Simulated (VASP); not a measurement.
Write the native input for VASP 6.6.1 that does the following.

- Task: single point
- Functional: PBE
- Potentials or basis: VASP PAW PBE potentials, release 64 (Sn_d, Zn, O)
- Cutoff: 520 eV
- k mesh: 6 × 6 × 6
- Occupations: fermi-dirac, width 0.05 eV
- Spin: no spin polarisation
- Further INCAR settings: ALGO = Normal; EDIFF = 1e-07; NBANDS = 55

The structure of ZnSnO3 lies in POSCAR:

```
ZnSnO3
1.0
    2.6754450381      1.5446689129      4.7414820938
   -2.6754450381      1.5446689129      4.7414820938
    0.0000000000     -3.0893378259      4.7414820938
Sn Zn O
2 2 6
Direct
    0.5051830000      0.5026700000      0.5039580000
   -0.0062590000     -0.0019530000      0.0143660000
    0.7799630000      0.7866130000      0.7828450000
    0.2818750000      0.2920630000      0.2840210000
    0.3865970000      0.1052100000      0.7140610000
    0.7097470000      0.3998700000      0.1018610000
    0.1044470000      0.7049850000      0.3904850000
    0.2182790000      0.5991870000      0.9007430000
    0.6045950000      0.8951170000      0.2118130000
    0.8902440000      0.2162400000      0.6038890000
```

The cell comes from a database or a generator and needn't be the stable form of this composition.

The cell isn't the ideal one: atoms moved at random, drawn with an rms of 0.05 Å.

These files were run (other wordings do the same):

INCAR

```
ALGO     = Normal         # electronic algorithm
EDIFF    = 1E-7           # SCF threshold, eV
ENCUT    = 520            # plane-wave cutoff, eV
GGA      = PE             # functional
ISIF     = 2              # what is computed and relaxed
ISMEAR   = -1             # smearing method
LASPH    = T              # aspherical terms in the spheres
LCHARG   = T              # write CHGCAR
LELF     = T              # ELF
LREAL    = F              # projectors in reciprocal space
LVHAR    = T            
LWAVE    = F              # write WAVECAR
NBANDS   = 55             # bands
NELM     = 80             # most SCF steps
PREC     = Accurate       # precision mode
SIGMA    = 0.05           # smearing width, eV
```

KPOINTS

```
k-points
0
Gamma
  6 6 6
```

Potentials or basis: VASP PAW PBE potentials, release 64 (Sn_d, Zn, O).

Command:

```sh
$ cat potpaw_PBE.64/Sn_d/POTCAR potpaw_PBE.64/Zn/POTCAR potpaw_PBE.64/O/POTCAR > POTCAR
$ mpirun -np 1 vasp_std > vasp.out
```

Results of the run:

```json
{
  "Pressure": "0.1 GPa",
  "Largest force": "1.121 eV/Å",
  "Band gap on the k mesh": "0.97 eV, direct"
}
```

Caveat: spin-orbit coupling is left out, which moves the levels of the heavy elements.

Run time: 15 min on 1 thread of Intel(R) Xeon(R) Platinum 8259CL CPU @ 2.50GHz (Skylake/Cascade Lake), on a shared host, peak memory 0.67 GiB.
